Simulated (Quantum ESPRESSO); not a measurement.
# SrNbO3 (Pm-3m) in Quantum ESPRESSO: convergence with SCF threshold

Aim: find how far SCF threshold must go before the results for SrNbO3 settle, at PBE. This setting moves, with any that are tied to it; all else stays.

Everything below comes from runs of Quantum ESPRESSO 7.5. Logs are shortened: lines on timing, memory, paths and dates and some standing lists are left out, and cuts for length are marked.

## 1. The structure

The structure is cubic, space group Pm-3m (No. 221). Conventional cell: a = 4.070 Å, b = 4.070 Å, c = 4.070 Å, α = 90.00°, β = 90.00°, γ = 90.00°. Nb (site symmetry m-3m) has 6 O at 2.03 Å as nearest neighbours. Sr (site symmetry m-3m) is surrounded by 12 O at 2.88 Å. O (site symmetry 4/mmm) has 2 Nb at 2.03 Å as nearest neighbours.

The cell comes from a database or a generator and needn't be the stable form of this composition.

## 2. With SCF threshold 0.001 Ry

Contents of pw.in:

```
&CONTROL
  calculation = 'scf'
  prefix = 'pwscf'
  outdir = './tmp'
  pseudo_dir = './pseudo'
  tprnfor = .true.
  tstress = .true.
  disk_io = 'nowf'
/
&SYSTEM
  ibrav = 0
  nat = 5
  ntyp = 3
  ecutwfc = 92
  nbnd = 29
  occupations = 'smearing'
  smearing = 'mv'
  degauss = 0.00367493
/
&ELECTRONS
  conv_thr = 0.001
  electron_maxstep = 120
  mixing_beta = 0.5
/
ATOMIC_SPECIES
Nb    92.9064 Nb.upf
Sr    87.6200 Sr.upf
O     15.9990 O.upf
CELL_PARAMETERS angstrom
   4.0696897567    0.0000000000    0.0000000000
   0.0000000000    4.0696897567    0.0000000000
   0.0000000000    0.0000000000    4.0696897567
ATOMIC_POSITIONS crystal
Nb     0.0000000000    0.0000000000    0.0000000000
Sr     0.5000000000    0.5000000000    0.5000000000
O      0.5000000000    0.0000000000    0.0000000000
O      0.0000000000    0.0000000000    0.5000000000
O      0.0000000000    0.5000000000    0.0000000000
K_POINTS automatic
7 7 7 0 0 0
```

Potentials or basis: PseudoDojo 0.4 SR PBE stringent.

Run with:

```sh
$ OMP_NUM_THREADS=1 pw.x -in pw.in > pw.out
```

pw.out:

```text
This program is part of the open-source Quantum ESPRESSO suite
     for quantum simulation of materials; please cite
         "P. Giannozzi et al., J. Phys.:Condens. Matter 21 395502 (2009);
         "P. Giannozzi et al., J. Phys.:Condens. Matter 29 465901 (2017);
         "P. Giannozzi et al., J. Chem. Phys. 152 154105 (2020);
     in publications or presentations arising from this work. More details at

     Message from routine setup:
     using ibrav=0 with symmetry is DISCOURAGED, use correct ibrav instead

     G-vector sticks info
     --------------------
     sticks:   dense  smooth     PW     G-vecs:    dense   smooth      PW
     Sum        1741    1741    489                54339    54339    8217

     Using Slab Decomposition

     bravais-lattice index     =            0
     lattice parameter (alat)  =       7.6906  a.u.
     unit-cell volume          =     454.8629 (a.u.)^3
     number of atoms/cell      =            5
     number of atomic types    =            3
     number of electrons       =        41.00
     number of Kohn-Sham states=           29
     kinetic-energy cutoff     =      92.0000  Ry
     charge density cutoff     =     368.0000  Ry
     scf convergence threshold =      1.0E-03
     mixing beta               =       0.5000
     number of iterations used =            8  plain     mixing
     Exchange-correlation= PBE
                           (   1   4   3   4   0   0   0)

     celldm(1)=   7.690599  celldm(2)=   0.000000  celldm(3)=   0.000000
     celldm(4)=   0.000000  celldm(5)=   0.000000  celldm(6)=   0.000000

     crystal axes: (cart. coord. in units of alat)
               a(1) = (   1.000000   0.000000   0.000000 )
               a(2) = (   0.000000   1.000000   0.000000 )
               a(3) = (   0.000000   0.000000   1.000000 )

     reciprocal axes: (cart. coord. in units 2 pi/alat)
               b(1) = (  1.000000  0.000000  0.000000 )
               b(2) = (  0.000000  1.000000  0.000000 )
               b(3) = (  0.000000  0.000000  1.000000 )

     PseudoPot. # 1 for Nb read from file:
     Nb.upf
     Pseudo is Norm-conserving + core correction, Zval = 13.0
     Generated using ONCVPSP code by D. R. Hamann
     Using radial grid of 1680 points,  6 beta functions with:
                l(1) =   0
                l(2) =   0
                l(3) =   1
                l(4) =   1
                l(5) =   2
                l(6) =   2

     PseudoPot. # 2 for Sr read from file:
     Sr.upf
     Pseudo is Norm-conserving + core correction, Zval = 10.0
     Generated using ONCVPSP code by D. R. Hamann
     Using radial grid of 1834 points,  6 beta functions with:
                l(1) =   0
                l(2) =   0
                l(3) =   1
                l(4) =   1
                l(5) =   2
                l(6) =   2

     PseudoPot. # 3 for O  read from file:
     O.upf
     Pseudo is Norm-conserving + core correction, Zval =  6.0
     Generated using ONCVPSP code by D. R. Hamann
     Using radial grid of  936 points,  5 beta functions with:
                l(1) =   0
                l(2) =   0
                l(3) =   1
                l(4) =   1
                l(5) =   2

     atomic species   valence    mass     pseudopotential
     Nb               13.00    92.90640     Nb( 1.00)
     Sr               10.00    87.62000     Sr( 1.00)
     O                 6.00    15.99900     O ( 1.00)

     48 Sym. Ops., with inversion, found

   Cartesian axes

     site n.     atom                  positions (alat units)
         1        Nb     tau(   1) = (   0.0000000   0.0000000   0.0000000  )
         2        Sr     tau(   2) = (   0.5000000   0.5000000   0.5000000  )
         3        O      tau(   3) = (   0.5000000   0.0000000   0.0000000  )
         4        O      tau(   4) = (   0.0000000   0.0000000   0.5000000  )
         5        O      tau(   5) = (   0.0000000   0.5000000   0.0000000  )

     number of k points=    20  Marzari-Vanderbilt smearing, width (Ry)=  0.0037
                       cart. coord. in units 2pi/alat
        k(    1) = (   0.0000000   0.0000000   0.0000000), wk =   0.0058309
        k(    2) = (   0.0000000   0.0000000   0.1428571), wk =   0.0349854
        k(    3) = (   0.0000000   0.0000000   0.2857143), wk =   0.0349854
        k(    4) = (   0.0000000   0.0000000   0.4285714), wk =   0.0349854
        k(    5) = (   0.0000000   0.1428571   0.1428571), wk =   0.0699708
        k(    6) = (   0.0000000   0.1428571   0.2857143), wk =   0.1399417
[... 12 lines left out ...]
        k(   19) = (   0.2857143   0.4285714   0.4285714), wk =   0.1399417
        k(   20) = (   0.4285714   0.4285714   0.4285714), wk =   0.0466472

     Dense  grid:    54339 G-vectors     FFT dimensions: (  48,  48,  48)

     Initial potential from superposition of free atoms

     starting charge      40.9893, renormalised to      41.0000
     Starting wfcs are   27 randomized atomic wfcs +    2 random wfcs

     Self-consistent Calculation

     iteration #  1     ecut=    92.00 Ry     beta= 0.50
     Davidson diagonalization with overlap
     ethr =  1.00E-02,  avg # of iterations =  6.0

     total energy              =    -292.39822172 Ry
     estimated scf accuracy    <       1.80493394 Ry

     iteration #  2     ecut=    92.00 Ry     beta= 0.50
     Davidson diagonalization with overlap
     ethr =  4.40E-03,  avg # of iterations =  2.8

     total energy              =    -292.86509773 Ry
     estimated scf accuracy    <       1.04533851 Ry

     iteration #  3     ecut=    92.00 Ry     beta= 0.50
     Davidson diagonalization with overlap
     ethr =  2.55E-03,  avg # of iterations =  2.0

     total energy              =    -293.07357670 Ry
     estimated scf accuracy    <       0.02359023 Ry

     iteration #  4     ecut=    92.00 Ry     beta= 0.50
     Davidson diagonalization with overlap
     ethr =  5.75E-05,  avg # of iterations =  4.4

     total energy              =    -293.07740363 Ry
     estimated scf accuracy    <       0.00389727 Ry

     iteration #  5     ecut=    92.00 Ry     beta= 0.50
     Davidson diagonalization with overlap
     ethr =  9.51E-06,  avg # of iterations =  5.8

     total energy              =    -293.07740177 Ry
     estimated scf accuracy    <       0.00176611 Ry

     iteration #  6     ecut=    92.00 Ry     beta= 0.50
     Davidson diagonalization with overlap
     ethr =  4.31E-06,  avg # of iterations =  5.1

     End of self-consistent calculation

          k = 0.0000 0.0000 0.0000 (  6763 PWs)   bands (ev):

   -43.3710 -23.2928 -19.5587 -19.5587 -19.5587  -7.1903  -6.6645  -6.6645
    -5.2537  -5.2537  -5.2537   7.5604   7.5604   7.5604   8.6157   8.6157
     8.6157   9.2403   9.2403   9.2403  12.1566  12.1566  12.1566  14.8721
    15.0410  15.0410  16.1131  16.1131  18.1154

          k = 0.0000 0.0000 0.1429 (  6795 PWs)   bands (ev):

   -43.3707 -23.2910 -19.5848 -19.5578 -19.5578  -7.2003  -6.6596  -6.5791
    -5.2494  -5.2494  -5.1580   7.2450   7.5242   7.5242   8.3772   8.3772
     8.4804   8.6423   9.1641   9.1641  12.2042  12.6575  12.6575  15.2529
    15.3344  15.3613  16.1179  16.8248  18.2171
[... 120 lines left out ...]
          k = 0.4286 0.4286 0.4286 (  6782 PWs)   bands (ev):

   -43.3651 -23.2616 -19.6834 -19.6831 -19.6831  -6.0533  -5.9306  -5.9306
    -5.3715  -5.3715  -5.2624   5.4250   5.4250   5.7775   6.0066   6.0882
     6.0882   9.5294   9.5294   9.5989  15.5093  15.6229  15.6230  16.5027
    16.5029  16.6186  18.9254  20.8919  20.8927

     the Fermi energy is    13.2064 ev

!    total energy              =    -293.07759239 Ry
     estimated scf accuracy    <       0.00078789 Ry
     smearing contrib. (-TS)   =       0.00002120 Ry
     internal energy E=F+TS    =    -293.07761358 Ry

     The total energy is F=E-TS. E is the sum of the following terms:
     one-electron contribution =     -65.81785962 Ry
     hartree contribution      =      56.70697126 Ry
     xc contribution           =     -68.30170205 Ry
     ewald contribution        =    -215.66502317 Ry

     convergence has been achieved in   6 iterations

     Forces acting on atoms (cartesian axes, Ry/au):

     atom    1 type  1   force =     0.00000000    0.00000000    0.00000000
     atom    2 type  2   force =     0.00000000    0.00000000    0.00000000
     atom    3 type  3   force =     0.00000000    0.00000000    0.00000000
     atom    4 type  3   force =     0.00000000    0.00000000    0.00000000
     atom    5 type  3   force =     0.00000000    0.00000000    0.00000000

     Total force =     0.000000     Total SCF correction =     0.000000

     Computing stress (Cartesian axis) and pressure

          total   stress  (Ry/bohr**3)                   (kbar)     P=      -13.72
  -0.00009326   0.00000000   0.00000000          -13.72        0.00        0.00
   0.00000000  -0.00009326   0.00000000            0.00      -13.72        0.00
   0.00000000   0.00000000  -0.00009326            0.00        0.00      -13.72

=------------------------------------------------------------------------------=
   JOB DONE.
=------------------------------------------------------------------------------=
```

It took 39 s on 1 thread of Arm Neoverse V1, shared host; peak memory 0.15 GiB.

What came out:

```
Free energy            : -3987.5238 eV
Pressure               : -1.4 GPa
Band gap on the k mesh : none (metal or under the smearing width)
```

## 3. With SCF threshold 0.0001 Ry

pw.in, as its differences from that of step 2:

```diff
@@ -20,3 +20,3 @@
 &ELECTRONS
-  conv_thr = 0.001
+  conv_thr = 0.0001
   electron_maxstep = 120
```

Potentials or basis: PseudoDojo 0.4 SR PBE stringent.

Run with:

```sh
$ OMP_NUM_THREADS=1 pw.x -in pw.in > pw.out
```

It took 48 s on 1 thread of Arm Neoverse V1, shared host; peak memory 0.15 GiB.

Results:

```yaml
Free_energy: -3987.5306 eV
Pressure: -1.3 GPa
Band_gap_on_the_k_mesh: none (metal or under the smearing width)
```

## 4. With SCF threshold 1e-05 Ry

pw.in, as its differences from that of step 3:

```diff
@@ -20,3 +20,3 @@
 &ELECTRONS
-  conv_thr = 0.0001
+  conv_thr = 1d-05
   electron_maxstep = 120
```

Run with:

```sh
$ OMP_NUM_THREADS=1 pw.x -in pw.in > pw.out
```

Run time: 48 s. Hardware: 1 thread of Arm Neoverse V1, shared host; peak memory 0.15 GiB.

Results:

| Quantity | Value |
| --- | --- |
| Free energy | -3987.5306 eV |
| Pressure | -1.3 GPa |
| Band gap on the k mesh | none (metal or under the smearing width) |

## 5. With SCF threshold 1e-06 Ry

pw.in, as its differences from that of step 4:

```diff
@@ -20,3 +20,3 @@
 &ELECTRONS
-  conv_thr = 1d-05
+  conv_thr = 1d-06
   electron_maxstep = 120
```

Run with:

```sh
$ OMP_NUM_THREADS=1 pw.x -in pw.in > pw.out
```

Run time: 48 s. Hardware: 1 thread of Arm Neoverse V1, shared host; peak memory 0.15 GiB.

Results:

```
Free energy            : -3987.5306 eV
Pressure               : -1.3 GPa
Band gap on the k mesh : none (metal or under the smearing width)
```

## 6. With SCF threshold 1e-07 Ry

pw.in, as its differences from that of step 5:

```diff
@@ -20,3 +20,3 @@
 &ELECTRONS
-  conv_thr = 1d-06
+  conv_thr = 1d-07
   electron_maxstep = 120
```

Potentials or basis: PseudoDojo 0.4 SR PBE stringent.

Run with:

```sh
$ OMP_NUM_THREADS=1 pw.x -in pw.in > pw.out
```

Run time: 61 s. Hardware: 1 thread of Arm Neoverse V1, shared host; peak memory 0.15 GiB.

It converged, with:

- Free energy: -3987.5306 eV
- Pressure: -1.3 GPa
- Band gap on the k mesh: none (metal or under the smearing width)

## 7. With SCF threshold 1e-08 Ry

pw.in, as its differences from that of step 6:

```diff
@@ -20,3 +20,3 @@
 &ELECTRONS
-  conv_thr = 1d-07
+  conv_thr = 1d-08
   electron_maxstep = 120
```

Run with:

```sh
$ OMP_NUM_THREADS=1 pw.x -in pw.in > pw.out
```

Run time: 66 s. Hardware: 1 thread of Arm Neoverse V1, shared host; peak memory 0.15 GiB.

It converged, with:

```yaml
Free_energy: -3987.5306 eV
Pressure: -1.3 GPa
Band_gap_on_the_k_mesh: none (metal or under the smearing width)
```

## 8. With SCF threshold 1e-10 Ry

pw.in, as its differences from that of step 7:

```diff
@@ -20,3 +20,3 @@
 &ELECTRONS
-  conv_thr = 1d-08
+  conv_thr = 1d-10
   electron_maxstep = 120
```

Run with:

```sh
$ OMP_NUM_THREADS=1 pw.x -in pw.in > pw.out
```

It took 71 s on 1 thread of Arm Neoverse V1, shared host; peak memory 0.15 GiB.

The run converged. Its results:

```
Free energy            : -3987.5306 eV
Pressure               : -1.3 GPa
Band gap on the k mesh : none (metal or under the smearing width)
```

## 9. With SCF threshold 1e-12 Ry

pw.in, as its differences from that of step 8:

```diff
@@ -20,3 +20,3 @@
 &ELECTRONS
-  conv_thr = 1d-10
+  conv_thr = 1d-12
   electron_maxstep = 120
```

Potentials or basis: PseudoDojo 0.4 SR PBE stringent.

Run with:

```sh
$ OMP_NUM_THREADS=1 pw.x -in pw.in > pw.out
```

It took 86 s on 1 thread of Arm Neoverse V1, shared host; peak memory 0.15 GiB.

It converged, with:

```
Free energy            : -3987.5306 eV
Pressure               : -1.3 GPa
Band gap on the k mesh : none (metal or under the smearing width)
```

## 10. Summary

```tsv
SCF threshold	energy less the tightest run, at zero smearing (meV/atom)	pressure (GPa)	SCF cycles	CPU time (s)	peak memory (GiB)
0.001 Ry	1.36	-1.37	6	39	0.15
0.0001 Ry	0.00	-1.34	8	48	0.15
1e-05 Ry	0.00	-1.34	8	48	0.15
1e-06 Ry	0.00	-1.34	8	48	0.15
1e-07 Ry	0.00	-1.31	10	61	0.15
1e-08 Ry	0.00	-1.29	11	66	0.15
1e-10 Ry	0.00	-1.29	12	71	0.15
1e-12 Ry	0.00	-1.29	15	86	0.15
```

Against the tightest run, the energy stays within 1 meV/atom from 0.0001 Ry on; the pressure stays within 0.1 GPa from 0.001 Ry on. The tightest run that finished is the yardstick and may itself not be fully converged.

Caveats: an odd number of electrons without spin polarisation forces a metal; a magnetic or distorted state may lie lower.
